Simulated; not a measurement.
Geometry optimisation: input, command and trajectory.

```yaml
crystal:
  lattice:
    - [5.4364217387, 0.0, 0.0]
    - [0.0, 5.4364217387, 0.0]
    - [0.0, 0.0, 5.234073535]
  atoms:
    - { symbol: Cs, position: [0.0, 0.0, 0.0] }
    - { symbol: Hg, position: [0.5, 0.5, 0.5] }
    - { symbol: Cl, position: [0.0, 0.5, 0.5] }
    - { symbol: Cl, position: [0.5, 0.0, 0.5] }
    - { symbol: Cl, position: [0.5, 0.5, 0.0] }
basis:
  ecutwfc: 420
kpoints:
  mp_grid: { grid: [8, 8, 8] }
hamiltonian:
  xc: pbe
scf:
  occupations: { method: gaussian, width: 0.1 }
output:
  forces: true
  stress: true
  eigenvalues: true
relax:
  adjacent_minimum: "off"
  f_tol: 0.008
  max_steps: 40
  cell: { stress_tol: 0.015, fix: [c, angles] }
```

```bash
dft run input.yaml --threads 1 --pin off --max-ram 2560MiB --backend cpu --events-out ev --progress --plain --runs-dir out
```

Method: DFT PBE, scalar-relativistic, plane waves, PAW.

Of 4 frames 3 are shown, positions in Å and forces in eV/Å; the SCF threshold varies from step to step. Steps run on the plane waves of an earlier cell, with a Pulay correction in the pressure. The basis is chosen afresh for the last frame, the zero of the energies, and at times for earlier ones too; energy and pressure step there, also at an unchanged geometry.

```xyz
5
Lattice="5.4364 0.0000 0.0000 0.0000 5.4364 0.0000 0.0000 0.0000 5.2341" Properties=species:S:1:pos:R:3:forces:R:3 pbc="T T T" step=1 free_energy_over_end_meV_per_atom=0.09 pressure_GPa=0.52
Cs    0.0000    0.0000    0.0000    0.0000    0.0000    0.0000
Hg    2.7182    2.7182    2.6170    0.0000    0.0000    0.0000
Cl    0.0000    2.7182    2.6170    0.0000    0.0000    0.0000
Cl    2.7182    0.0000    2.6170    0.0000    0.0000    0.0000
Cl    2.7182    2.7182    0.0000    0.0000    0.0000    0.0000
5
Lattice="5.4444 0.0000 0.0000 0.0000 5.4444 0.0000 0.0000 0.0000 5.2341" Properties=species:S:1:pos:R:3:forces:R:3 pbc="T T T" step=2 free_energy_over_end_meV_per_atom=0.02 pressure_GPa=0.44
Cs    0.0000    0.0000    0.0000    0.0000    0.0000    0.0000
Hg    2.7222    2.7222    2.6170    0.0000    0.0000    0.0000
Cl    0.0000    2.7222    2.6170    0.0000    0.0000    0.0000
Cl    2.7222    0.0000    2.6170    0.0000    0.0000    0.0000
Cl    2.7222    2.7222    0.0000    0.0000    0.0000    0.0000
5
Lattice="5.4509 0.0000 0.0000 0.0000 5.4509 0.0000 0.0000 0.0000 5.2341" Properties=species:S:1:pos:R:3:forces:R:3 pbc="T T T" step=4 free_energy_over_end_meV_per_atom=0.00 pressure_GPa=0.37
Cs    0.0000    0.0000    0.0000    0.0000    0.0000    0.0000
Hg    2.7255    2.7255    2.6170    0.0000    0.0000    0.0000
Cl    0.0000    2.7255    2.6170    0.0000    0.0000    0.0000
Cl    2.7255    0.0000    2.6170    0.0000    0.0000    0.0000
Cl    2.7255    2.7255    0.0000    0.0000    0.0000    0.0000
```

It took 89 s on 1 thread of Arm Neoverse V1, on a shared host, peak memory 0.58 GiB.

Spin–orbit coupling is left out, which can shift energies with elements as heavy as these.